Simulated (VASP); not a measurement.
A calculation with VASP 6.6.1 of Te2W (ASE script, structure from a POSCAR):

run.py

```python
from ase.calculators.vasp import Vasp
from ase.dft.bandgap import bandgap
from ase.io import read

atoms = read('POSCAR')
calc = Vasp(
    directory='calc',
    xc='lda',
    pp='LDA',
    setups='materialsproject',
    prec='Accurate',
    encut=520,
    ediff=1e-07,
    ismear=0,
    sigma=0.05,
    lreal=False,
    lasph=True,
    nelm=60,
    algo='Normal',
    isif=2,
    lwave=False,
    lcharg=True,
    lelf=True,
    lvhar=True,
    kpts=[9, 9, 2],
    gamma=True,
    nbands=35,
)
atoms.calc = calc

print('energy (eV):', atoms.get_potential_energy())
print('free energy (eV):', atoms.get_potential_energy(force_consistent=True))
print('forces (eV/A):')
print(atoms.get_forces())
print('stress (eV/A^3, Voigt):', atoms.get_stress())
print('Fermi level (eV):', calc.get_fermi_level())
gap, top, bottom = bandgap(calc)
print('band gap (eV):', gap, 'from (spin, k, band)', top, 'to', bottom)
```

File POSCAR:

```
Te2W
1.0
    3.5615466478      0.0000000000      0.0000000000
   -1.7807733239      3.0843898738      0.0000000000
    0.0000000000      0.0000000000     14.8472257000
W Te
2 4
Direct
    0.6666666667      0.3333333333      0.7500000000
    0.3333333333      0.6666666667      0.2500000000
    0.3333333333      0.6666666667      0.6291849000
    0.6666666667      0.3333333333      0.3708151000
    0.6666666667      0.3333333333      0.1291849000
    0.3333333333      0.6666666667      0.8708151000
```

Potentials or basis: VASP PAW LDA potentials, release 64 (W_sv, Te).

The run is started by

```console
$ python run.py
```

Measurements of this composition are mostly on another form, of space group No. 31.

Q: Write the same calculation in another form: native input, structure from a POSCAR.

A: As run:

INCAR

```
SYSTEM = Te2W
PREC = Accurate ; ENCUT = 520
EDIFF = 1E-7 ; ISMEAR = 0
SIGMA = 0.05 ; LREAL = .FALSE.
LASPH = .TRUE. ; NELM = 60
ALGO = Normal ; ISIF = 2
LWAVE = .FALSE. ; LCHARG = .FALSE.
GGA = CA ; NBANDS = 35
```

File KPOINTS:

```
Automatic mesh
0
G
  9 9 2
  0 0 0
```

File POSCAR:

```
Te2W
1.0
    3.5615466478      0.0000000000      0.0000000000
   -1.7807733239      3.0843898738      0.0000000000
    0.0000000000      0.0000000000     14.8472257000
W Te
2 4
Cartesian
    1.7807733241      1.0281299578     11.1354192750
   -0.0000000002      2.0562599160      3.7118064250
   -0.0000000002      2.0562599160      9.3416502173
    1.7807733241      1.0281299578      5.5055754827
    1.7807733241      1.0281299578      1.9180373673
   -0.0000000002      2.0562599160     12.9291883327
```

Potentials or basis: VASP PAW LDA potentials, release 64 (W_sv, Te).

The run is started by

```sh
$ cat potpaw_LDA.64/W_sv/POTCAR potpaw_LDA.64/Te/POTCAR > POTCAR
$ mpirun -np 1 vasp_std > vasp.out
```

Both were run:

|  | ASE script, structure from a POSCAR | native input, structure from a POSCAR |
| --- | --- | --- |
| Pressure | -4.1 GPa | -4.1 GPa |
| Largest force | 0.223 eV/Å | 0.223 eV/Å |
| Band gap on the k mesh | 0.94 eV, direct | 0.94 eV, direct |

Keys that steer only the numerical path or the files written may differ.

Caveat: spin-orbit coupling is left out, which moves the levels of the heavy elements; an odd mesh through Γ misses points on the zone boundary, where band edges often lie.

Timing: of two timed runs behind this (LDA single point; inputs of 6 atoms), the shorter took 1.8 min of wall time and the longer 2.1 min, on one MPI rank of Intel Xeon Platinum 8488C (Sapphire Rapids). The hosts were shared with other jobs, which can slow a run.
